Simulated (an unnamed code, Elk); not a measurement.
**Core levels of Sr**

```
Sr
1.0
     4.31000    0.00000    0.00000
    -2.15500    3.73257    0.00000
     0.00000    0.00000    7.05000
Sr
2
Direct
  0.33333 0.66667 0.25000
  0.66667 0.33333 0.75000
```

Atom numbers follow the list: Sr1, Sr2.

The cell is COD entry 1540836, as deposited and not checked against the literature; nothing was relaxed.

All numbers below come from DFT, PBE, all-electron APW+lo, Dirac cores, scalar-relativistic bands in Elk 11.2.3 with local patches.

Numerical set-up: a Γ-centred 9×9×5 k mesh, Fermi–Dirac smearing of 0.0816 eV, R·Kmax = 8 on the mean sphere radius, lmax = 10, no spin polarisation; local orbitals for empty d or f shells were added to the species files; the unnamed code's LAPW agrees with Elk's plain run of this crystal in finding no gap (where the two part, Elk's levels and gaps are left out).

Levels are Kohn–Sham eigenvalues in eV below the Fermi level. Cores are solved by the Dirac equation on point nuclei, without Breit or QED terms; the bands are scalar-relativistic. These are initial-state values: measured binding energies are usually larger (except deep s levels of the heaviest atoms), while splittings and shifts carry over better.

Sr1 (sphere radius 2.60 bohr, 35.89 e inside): 1s 15926.9, 2s 2152.5, 2p1/2 1958.51, 2p3/2 1890.10, 3s 329.33, 3p1/2 258.87, 3p3/2 248.38, 3d3/2 124.75, 3d5/2 122.92

(1) What are the spin–orbit splittings of the core shells of Sr1?

Results:

(1) 2p 68.4 eV, 3p 10.5 eV, 3d 1.8 eV.

Wall-clock times with 2 atoms in the input: unnamed code, 9.5 s on one thread (processor not recorded). The times give a sense of scale. Some hosts were shared, so the times are rough. The unnamed code was a development build.
